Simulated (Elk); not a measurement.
## CaSe: functional and spin–orbit coupling in an all-electron code

```yaml
crystal:
  lattice:
    - [0.00000, 3.30000, 3.30000]
    - [3.30000, 0.00000, 3.30000]
    - [3.30000, 3.30000, 0.00000]
  atoms:
    - { symbol: Ca, position: [0.00000, 0.00000, 0.00000] }
    - { symbol: Se, position: [0.25000, 0.25000, 0.25000] }
```

Atoms are numbered in the order listed.

The conventional cell has a = 6.600 Å, b = 6.600 Å, c = 6.600 Å, α = 90.00°, β = 90.00°, γ = 90.00°. Ca (atom 1) is surrounded by 4 Se at 2.86 Å. Se (atom 2) is surrounded by 4 Ca at 2.86 Å.

Structure from Materials Project entry mp-1008223 (possibly hypothetical), not relaxed further.

Theory: DFT, PBE, all-electron APW+lo, Dirac cores, scalar-relativistic bands in Elk 11.2.3 with local patches.

Settings: a Γ-centred 7×7×7 k mesh, Fermi–Dirac smearing of 0.0136 eV, R·Kmax = 8 on the mean sphere radius, lmax = 10, no spin polarisation; local orbitals for empty d or f shells were added to the species files; no run of a second program bears this one out, and levels, gaps and moments can depend on Elk's basis and start.

Sphere radii are held at Ca 2.40, Se 2.40 bohr in all runs.

```
                      run  gap on the k mesh (eV)  sphere charge Ca1 (e)  sphere charge Se2 (e)
               base (PBE)                       ?                 18.153                 32.590
   spin-orbit coupling on                       ?                 18.153                 32.590
TB-mBJ exchange potential                       ?                 18.154                 32.687
```

Task: Fill in "gap on the k mesh (eV)" for the row "spin-orbit coupling on".

Result: 3.07.

Task: What belongs in the row "base (PBE)", column "gap on the k mesh (eV)"?

Result: 3.16.

Task: What belongs in the row "TB-mBJ exchange potential", column "gap on the k mesh (eV)"?

Result: 4.69.

TB-mBJ is a potential without an energy functional, made for band gaps.

Cost: 3 timed runs behind this (inputs of 2 atoms) took 70 to 98 s of wall time each, on one thread of Arm Neoverse V2. Launch command: `OMP_NUM_THREADS=1 elk`. The hosts were shared, so the times are rough.
